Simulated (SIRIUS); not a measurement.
**ThP in SIRIUS: the effect of strain**

ThP:

```
Th P
1.0
     0.00000    2.88288    2.91200
     2.88288    0.00000    2.91200
     2.88288    2.88288    0.00000
Th P
1 1
Direct
  0.50000 0.50000 0.50000
  0.00000 0.00000 0.00000
```

The cell isn't the ideal one: strain = -0.01 (biaxial xy).

Alike in all runs:

- Program: SIRIUS 7.10.0
- Task: single point
- Functional: PBE
- Potentials or basis: PseudoDojo 0.4.1 PBE standard (scalar relativistic) with in-house norm-conserving actinide files, PBE (scalar relativistic)
- Cutoff: 960 eV
- Density cutoff: 3840 eV
- k mesh: 8 × 8 × 8
- Occupations: fermi-dirac, width 0.05 eV
- Spin: no spin polarisation
- Strain kind: biaxial xy
- Libxc names: ["XC_GGA_X_PBE", "XC_GGA_C_PBE"]
- Energy tol: 1e-08 Ha
- Density tol: 1e-06
- Mixer: anderson
- Mixing beta: 0.7
- Max scf: 100

Task: One run gave: pressure -2.2 GPa. Which strain did it use?
A. -1 % (biaxial xy)
B. +1 % (biaxial xy)
C. +2 % (biaxial xy)
D. +0 % (biaxial xy)

Result: C.

| strain | pressure (GPa) |
| --- | --- |
| -1 % (biaxial xy) | 4.7 |
| +0 % (biaxial xy) | 2.1 |
| +1 % (biaxial xy) | -0.2 |
| +2 % (biaxial xy) | -2.2 |

Run times: 4 timed runs behind this (PBE single point; inputs of 2 atoms) needed 61 s to 2.2 min of wall time each, on one thread of Arm Neoverse V2. The hosts were shared with other jobs.
